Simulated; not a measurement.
The system is Ba2Cu3Cl2O4.

```xyz
11
Lattice="-2.7585 2.7585 6.9040 2.7585 -2.7585 6.9040 2.7585 2.7585 -6.9040" Properties=species:S:1:pos:R:3 pbc="T T T"
Ba    0.0000    0.0000    8.8371
Ba    0.0000    0.0000    4.9709
Cu    0.0000    0.0000    0.0000
Cu    2.7585    0.0000    0.0000
Cu    0.0000    2.7585    0.0000
Cl    2.7585    0.0000    3.4520
Cl    0.0000    2.7585    3.4520
O    -1.3793    1.3793    6.9040
O     1.3792    1.3793    6.9040
O     1.3793   -1.3793    6.9040
O     1.3793    1.3793    0.0000
```

```yaml
Program: an electronic-structure code
Task: single point
Functional: PBE
Potentials_or_basis: built-in PAW
Cutoff: "420 eV (not typed: the program's choice for these potentials)"
k_mesh: 7 × 7 × 7
Occupations: fermi-dirac, width 0.05 eV
Spin: no spin polarisation
```

On this cell: pressure 2.0 GPa; largest force 0.483 eV/Å; band gap on the k mesh none (metal or under the smearing width).

The same run follows on a disturbed copy (atoms moved at random, drawn with an rms of 0.05 Å):

```
Ba Cu Cl O
1.0
    -2.75850    2.75850    6.90400
     2.75850   -2.75850    6.90400
     2.75850    2.75850   -6.90400
Ba Cu Cl O
2 3 2 4
Cartesian
  -0.0053 -0.0268 8.8518
  0.0063 0.0268 4.9921
  0.0298 -0.0345 -0.0361
  2.7752 -0.0016 0.0112
  -0.0027 2.8093 -0.0110
  2.7134 -0.0191 3.4180
  0.0362 2.8006 3.4298
  -1.3704 1.3676 6.8989
  1.4112 1.4213 6.9042
  1.3669 -1.3805 6.8898
  1.3637 1.3868 0.0011
```

What does the disturbed cell give?

The energy (extrapolated to zero smearing) moves by +5.4 meV/atom; pressure 2.3 GPa; largest force 1.012 eV/Å; band gap on the k mesh none (metal or under the smearing width).

Forces on the atoms (eV/Å):
```
Ba   0.099  0.036  0.133
Ba  -0.077 -0.098 -0.366
Cu  -0.149  0.990  0.143
Cu  -0.343  0.182 -0.014
Cu  -0.098 -0.857  0.082
Cl   0.137  0.034  0.070
Cl  -0.137 -0.067  0.060
O    0.148  0.448 -0.007
O   -0.035 -0.032 -0.031
O    0.784 -0.189 -0.009
O   -0.330 -0.447 -0.062
```

Stress tensor (GPa, compression positive):
```
 2.13  0.25 -0.20
 0.25  2.14  0.14
-0.20  0.14  2.56
```

Caveats: an odd number of electrons without spin polarisation forces a metal; a magnetic or distorted state may lie lower; the run has no spin polarisation; semilocal functionals often make such compounds metallic where correlation or magnetic order opens a gap, which also shifts bond lengths.

Run times: of two timed runs behind this (PBE single point; inputs of 11 atoms), the shorter took 15 s of wall time and the longer 93 s, on 4 threads of Arm Neoverse V1. Launch command: `dft run input.yaml --threads 4 --pin off --max-ram 11264MiB --backend cpu --events-out ev --progress --plain --runs-dir out`. The hosts were shared, so the times are rough. The program was a development build.
